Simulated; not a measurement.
The system is Cs2ThCl6.

```
Th Cs Cl
1.0
     7.61400    0.00000    0.00000
    -3.80700    6.59392    0.00000
     0.00000    0.00000    6.03800
Th Cs Cl
1 2 6
Direct
  0.00000 0.00000 0.00000
  0.66667 0.33333 0.25000
  0.33333 0.66667 0.75000
  0.82200 0.64400 0.74400
  0.35600 0.17800 0.74400
  0.82200 0.17800 0.74400
  0.64400 0.82200 0.25600
  0.17800 0.35600 0.25600
  0.17800 0.82200 0.25600
```

- Program: an electronic-structure code
- Task: single point
- Functional: PBE
- Potentials or basis: built-in PAW
- Cutoff: 420 eV (not typed: the program's choice for these potentials)
- k mesh: 4 × 4 × 5
- Occupations: fermi-dirac, width 0.05 eV
- Spin: no spin polarisation

On this cell: pressure -1.7 GPa; largest force 1.211 eV/Å; band gap on the k mesh 3.83 eV, indirect (least direct gap 3.84 eV).

The same run follows on a disturbed copy (atoms moved at random, drawn with an rms of 0.05 Å):

```
CELL_PARAMETERS angstrom
7.61400 0.00000 0.00000
-3.80700 6.59392 0.00000
0.00000 0.00000 6.03800
ATOMIC_POSITIONS crystal
Th 0.99549 0.99663 0.99530
Cs 0.66990 0.34045 0.24691
Cs 0.32931 0.66486 0.74916
Cl 0.82061 0.63849 0.73934
Cl 0.36203 0.18141 0.74541
Cl 0.82130 0.18589 0.73755
Cl 0.64125 0.81981 0.25982
Cl 0.17827 0.35541 0.25431
Cl 0.17168 0.81438 0.25250
```

Problem. What does the disturbed cell give?

Solution. The energy moves by +24.3 meV/atom; pressure -2.1 GPa; largest force 1.510 eV/Å; band gap on the k mesh 3.64 eV, indirect (least direct gap 3.65 eV).

Forces on the atoms (eV/Å):
```
Th   0.072  0.173  0.021
Cs  -0.016 -0.069  0.040
Cs   0.008  0.001 -0.045
Cl  -0.053  1.195  0.763
Cl  -1.063 -0.636  0.729
Cl   1.063 -0.688  0.823
Cl   0.952  0.569 -0.828
Cl  -0.010 -1.143 -0.762
Cl  -0.953  0.599 -0.741
```

Stress tensor (GPa, compression positive):
```
-2.15  0.03  0.00
 0.03 -2.16  0.08
 0.00  0.08 -2.10
```

Caveats: odd divisions of the mesh miss points on the zone boundary, where band edges often lie, so the gap on the mesh can be too wide; spin-orbit coupling is left out, which moves the levels of the heavy elements; forces of over 1 eV/Å show positions far from the minimum, so gaps and moduli don't describe the material at rest (some runs).

A k mesh can miss the band edges.

Timing: of two timed runs behind this (PBE single point; inputs of 9 atoms), the shorter took 3.9 s of wall time and the longer 22 s, on 4 threads of Arm Neoverse V1. Launch command: `dft run input.yaml --threads 4 --pin off --max-ram 10240MiB --backend cpu --events-out ev --progress --plain --runs-dir out`. The hosts were shared with other jobs. The program was a development build.
